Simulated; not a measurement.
## Calculated ¹⁷O NMR of the central transition for AlH₆ClO₄

Cell: a refined structure from the COD whose atoms were relaxed with PBE, the cell held.

```yaml
crystal:
  lattice:
    - [4.39100, -6.60715, 0.00000]
    - [4.39100, 6.60715, 0.00000]
    - [-2.85313, 0.00000, 4.26147]
  atoms:
    - { symbol: Al, position: [0.05170, 0.94830, 0.25000] }
    - { symbol: Al, position: [0.94830, 0.05170, 0.75000] }
    - { symbol: H, position: [0.17588, 0.32533, 0.34109] }
    - { symbol: H, position: [0.67467, 0.82412, 0.15891] }
    - { symbol: H, position: [0.82412, 0.67467, 0.65891] }
    - { symbol: H, position: [0.32533, 0.17588, 0.84109] }
    - { symbol: H, position: [0.88683, 0.58245, 0.21671] }
    - { symbol: H, position: [0.41755, 0.11317, 0.28329] }
    - { symbol: H, position: [0.11317, 0.41755, 0.78329] }
    - { symbol: H, position: [0.58245, 0.88683, 0.71671] }
    - { symbol: H, position: [0.13047, 0.69286, 0.40318] }
    - { symbol: H, position: [0.30714, 0.86953, 0.09682] }
    - { symbol: H, position: [0.86953, 0.30714, 0.59682] }
    - { symbol: H, position: [0.69286, 0.13047, 0.90318] }
    - { symbol: Cl, position: [0.33891, 0.66109, 0.75000] }
    - { symbol: Cl, position: [0.66109, 0.33891, 0.25000] }
    - { symbol: O, position: [0.10031, 0.17924, 0.18281] }
    - { symbol: O, position: [0.82076, 0.89969, 0.31719] }
    - { symbol: O, position: [0.89969, 0.82076, 0.81719] }
    - { symbol: O, position: [0.17924, 0.10031, 0.68281] }
    - { symbol: O, position: [0.01778, 0.68507, 0.23787] }
    - { symbol: O, position: [0.31493, 0.98222, 0.26213] }
    - { symbol: O, position: [0.98222, 0.31493, 0.76213] }
    - { symbol: O, position: [0.68507, 0.01778, 0.73787] }
```

Atom numbers follow the list; atoms alike are taken as one site, whose name carries the number of the first.

The numbers come from a DFT calculation (PBE, plane waves and PAW, scalar-relativistic, 420 eV cutoff, Γ-centred 4×4×5 k-points, Fermi–Dirac smearing 0.02 eV).

¹⁷O has I = 5/2 and Q = -25.58 mb (Pyykkö 2018); at 21.1 T its Larmor frequency is ν₀ = 121.8 MHz. Only the quadrupole interaction is simulated: positions count from each site's isotropic chemical shift, and J coupling is left out, as are shift anisotropy and dipolar coupling, which fast spinning averages.

Simulated pattern of one O site (fast magic-angle spinning, Gaussian broadening 0.6 kHz):

```
offset (kHz)  height
      -11.57       0
      -11.19       2
      -10.80       7
      -10.41       9
      -10.03       9
       -9.64      10
       -9.26      13
       -8.87      22
       -8.49      28
       -8.10      31
       -7.72      33
       -7.33      36
       -6.94      40
       -6.56      49
       -6.17      79
       -5.79     100
       -5.40      86
       -5.02      77
       -4.63      76
       -4.25      81
       -3.86      93
       -3.47      90
       -3.09      73
       -2.70      62
       -2.32      56
       -1.93      51
       -1.55      47
       -1.16      44
       -0.78      40
       -0.39      27
        0.00       7
        0.38       0
```

Question: Which |C_Q| and η does the pattern imply?

Answer: The pattern spans 10.7 kHz before broadening and its centre of gravity is at -4.63 kHz, which fixes P_Q; the places of the horns and steps fix η. That gives P_Q = 9.70 MHz, |C_Q| = 9.21 MHz and η = 0.57, the values that the calculation gives site O21 (2 H at 0.99 Å, 1 Al at 1.98 Å). The other sites have |C_Q| = 7.67 MHz. The sign of C_Q can't be read from the pattern.

The entry's hydrogen positions were far off; the other atoms hardly move on relaxation.

The relaxation (8 steps) took 89 s of wall time (90 s of CPU time) and 0.76 GiB at its peak, on 1 thread of Intel Xeon Platinum 8488C (Sapphire Rapids) (x86_64; 2 cores open to the job, memory cap 3.0 GiB, no GPU), a shared host with a load of 0.1 a core.
